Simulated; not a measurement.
## CaZn₂Sb₂: an elastic constant from a strain scan

Method: DFT PBE, scalar-relativistic, plane waves, PAW. Cutoff 420 eV, Γ-centred 12×12×8 k-points, Gaussian smearing of 0.15 eV. No spin polarisation. Energies are free energies at this smearing, counted from the undisturbed cell; pressure is positive in compression.

The starting cell (relaxed at this level; it needn't be the usual structure):

```
Ca Zn Sb
1.0
     4.49107    0.00000    0.00000
    -2.24554    3.88938    0.00000
     0.00000    0.00000    7.47441
Ca Zn Sb
1 2 2
Cartesian
  0.0000 0.0000 0.0000
  0.0000 2.5929 4.7329
  2.2455 1.2965 2.7415
  0.0000 2.5929 1.9216
  2.2455 1.2965 5.5529
```

The cell is strained by ε times the Voigt pattern (0, 0, 0, 0, 0, 1) (xx, yy, zz, yz, xz, xy; engineering shear) with fractional coordinates fixed. The cell holds 5 atoms in V0 = 130.56 Å³. The stress column is τ = (1/V0) dE/dε, got from the stress tensor σ (compression positive) at each point as −det(1 + εP) σ : P(1 + εP)⁻¹, with P the pattern as a tensor.

| ε | ΔE (meV/atom) | τ (GPa) |
| --- | --- | --- |
| -0.0600 | ? | ? |
| -0.0300 | 2.574 | -1.052 |
| 0.0000 | 0.000 | 0.000 |
| 0.0150 | 0.644 | 0.527 |
| 0.0450 | 5.784 | 1.575 |

Problem. Which combination of elastic constants does this scan measure, and how large is it?

Solution. For small ε, τ = τ0 + Kε with K = pᵀCp, which for this pattern is C66 in the Cartesian frame shown. The parabola through τ at ε = -0.0300, 0 and 0.0150 has slope K = 35 GPa at zero. The energies per cell, E = NΔE, of the same two points give K = 2[E(ε₊)/ε₊ − E(ε₋)/ε₋]/[(ε₊ − ε₋)V0] = 35 GPa, in agreement. These are clamped-ion values.

Problem. Predict the withheld row at ε = -0.0600 from the harmonic law, and compare.

Solution. ΔE = V0(τ0 ε + Kε²/2)/N = 10.296 meV/atom and τ = -2.11 GPa. The calculation gives 10.277 meV/atom and -2.10 GPa, a miss of 0.2 % of the harmonic energy, so the harmonic law still holds here.

Forces appear on the atoms along this scan, and letting them relax would lower the energy and soften the response. In a metal these slopes depend on the k mesh and the smearing.

Time and hardware: 5 of the runs behind this (PBE single point; inputs of 5 atoms) took 35 s to 2.5 min of wall time each (median 2.5 min), on one thread (processor not recorded). The program was a development build.
